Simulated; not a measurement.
## Mg2Ge: relaxation of cell and atoms with PBEsol

Crystal: Mg2Ge.

```
Ge Mg
1.0
     0.00000    3.18900    3.18900
     3.18900    0.00000    3.18900
     3.18900    3.18900    0.00000
Ge Mg
1 2
Direct
  0.00000 0.00000 0.00000
  0.75000 0.75000 0.75000
  0.25000 0.25000 0.25000
```

```
Program             : unnamed code
Task                : relaxation of cell and atoms
Functional          : PBEsol
Potentials or basis : built-in PAW
Cutoff              : 420 eV (not typed: the program's choice for these potentials)
k mesh              : 7 × 7 × 7
Occupations         : fermi-dirac, width 0.05 eV
Spin                : no spin polarisation
```

- Relaxed volume: 21.47 Å³/atom
- Relaxed cell: a = 4.499 Å, b = 4.499 Å, c = 4.499 Å, α = 60.00°, β = 60.00°, γ = 60.00°
- Space group after relaxing (to 0.05 Å): Fm-3m (No. 225)
- Energy gained by relaxing: 0.2 meV/atom
- Ionic steps: 4
- Pressure after relaxing: 0.0 GPa
- Band gap on the k mesh: 0.22 eV, indirect (least direct gap 1.03 eV)

The path:
| step | energy change (eV) | largest force (eV/Å) | volume (Å³) |
| --- | --- | --- | --- |
| 1 | 0.0000 | 0.0000 | 64.86 |
| 2 | -0.0005 | 0.0000 | 64.30 |
| 3 | -0.0006 | 0.0000 | 64.40 |
| 4 | -0.0005 | 0.0000 | 64.40 |

Final structure:
```cif
data_structure
_symmetry_space_group_name_H-M 'P 1'
_symmetry_Int_Tables_number 1
_cell_length_a 4.4992
_cell_length_b 4.4992
_cell_length_c 4.4992
_cell_angle_alpha 60.000
_cell_angle_beta 60.000
_cell_angle_gamma 60.000
_cell_volume 64.40
loop_
_atom_site_label
_atom_site_type_symbol
_atom_site_fract_x
_atom_site_fract_y
_atom_site_fract_z
_atom_site_occupancy
Ge1 Ge 0.00000 0.00000 0.00000 1
Mg1 Mg 0.75000 0.75000 0.75000 1
Mg2 Mg 0.25000 0.25000 0.25000 1
```

Levels at points of the mesh, in eV from the valence-band top:
```
           k point  band 14  band 15  band 16  band 17  band 18  band 19  band 20  band 21
(0.00, 0.00, 0.00)    -9.80     0.00     0.00     0.00     1.03     2.84     2.84     2.84
```

Wall time 3.3 s on 2 threads of Arm Neoverse V2, on a shared host, peak memory 0.33 GiB.

Caveat: odd divisions of the mesh miss points on the zone boundary, where band edges often lie, so the gap on the mesh can be too wide; the plane-wave basis is chosen anew once the cell has moved, so the energies of steps on either side of that aren't comparable; the PAW data sets come from PBE, with cores solved anew for the run's functional, which leaves a small shift of forces and pressure. A k mesh can miss the band edges.
